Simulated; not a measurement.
## GaN: from supercell energies to defect levels (Y on the Ga site)

Computed with an electronic-structure code, DFT PBE, scalar-relativistic, plane waves, PAW. Settings: 420 eV cutoff, 3×3×3 k-mesh, Gaussian smearing of 0.01 eV, collinear spin in charge +1, -1 alone.

Host crystal, relaxed:

```
CELL_PARAMETERS angstrom
0.00000 2.27424 2.27424
2.27424 0.00000 2.27424
2.27424 2.27424 0.00000
ATOMIC_POSITIONS crystal
Ga 0.00000 0.00000 0.00000
N 0.75000 0.75000 0.75000
```

The Y on the Ga site was set at (0.000, 0.000, 0.000) of the host cell, in a supercell of 16 sites (188 Å³), relaxed at fixed cell in each charge q. The host's Kohn–Sham gap is 1.54 eV and its static dielectric constant 11.0 (mean). For each charge: the supercell's free energy over the neutral one with q electrons exchanged at the valence band top, F(q) − F(0) + qE_v; the image-charge term; and the term that aligns the potential far from the defect with the host's.

```csv
q,F(q) − F(0) + qE_v (eV),image charge (eV),alignment (eV)
+1,-0.634,0.330,0.640
0,0.000,0.000,0.000
-1,3.841,0.330,-0.816
```

Problem. Add the terms and find the levels between neighbouring charges, ε(q/q′) = [A(q′) − A(q)]/(q − q′), with and without the two corrections.

Solution. A(q): 0.336 eV for +1, 0.000 eV for 0, 3.355 eV for -1.
| level | corrected (eV over E_v) | uncorrected (eV) |
| --- | --- | --- |
| (+1/0) | -0.34 | 0.63 |
| (0/-1) | 3.35 | 3.84 |

As a check, a point charge in a simple cubic cell of this volume has q²αe²/(2εL) = 0.324 q² eV (e² = 14.40 eV Å, α = 2.837, L = 5.73 Å); the shape of the real cell can change it somewhat. The term grows as q², so it pushes donor levels down and acceptor levels up. The program doubts the alignment for q = +1, -1, so levels beside it are uncertain by about that term.

Problem. Which of these charges is lowest with the Fermi level at the valence band top, at mid-gap and at the conduction band bottom?

Solution. The line A(q) + qE_F that lies lowest gives the charge: 0 at E_F = 0.00 eV, 0 at E_F = 0.77 eV, 0 at E_F = 1.54 eV. (+1/0) and (0/-1) fall outside this Kohn–Sham gap, so the change of charge isn't reached within it; the real gap is usually wider and may hold a localised level, while a level that comes from a carrier in the host's bands only marks the band edge and moves with it. In charge +1, -1 the cell has partly filled levels, from a carrier spread over the host's bands, a defect level that the small cell broadens into a band, or a degenerate defect level that the symmetric start can't split, so the levels beside it are doubtful. In charge +1 the extra carrier may sit in the host's bands, sampled away from their edge; a term of -0.34 eV would put the level beside it at that edge (it also undoes corrections that don't apply to a spread carrier) and isn't included above. In charge -1 the extra carrier may sit in the host's bands, sampled away from their edge; a term of -1.81 eV would put the level beside it at that edge (it also undoes corrections that don't apply to a spread carrier) and isn't included above. Without the alignment that the program doubts, the level (+1/0) would lie at 0.30 eV, inside the gap, so these runs don't decide whether the defect changes charge there. Charges beyond those computed could lie lower near the band edges.

Problem. The neutral defect forms at -0.11 eV with atoms taken from and returned to the elements. What are the formation energies at those three Fermi levels, and what share of sites would hold the defect at 1200 K with E_F at mid-gap, if the host still stood at that temperature?

Solution. E_f = E_f(0) + A(q) + qE_F = -0.11, -0.11, -0.11 eV. With E_f this low the dilute formula fails: it would go in as a solid solution, not as isolated defects, or these chemical potentials lie outside the host's range of stability. Both elements stand at their elemental potentials, a limit that the host or competing compounds often put out of reach. The small cell and the narrow Kohn–Sham gap leave errors of tenths of an eV or more.

This zinc-blende form isn't the usual stable structure of the compound.

Cost: 4 runs of about 3.2 core-minutes in all, on Arm Neoverse V1 (shared hosts).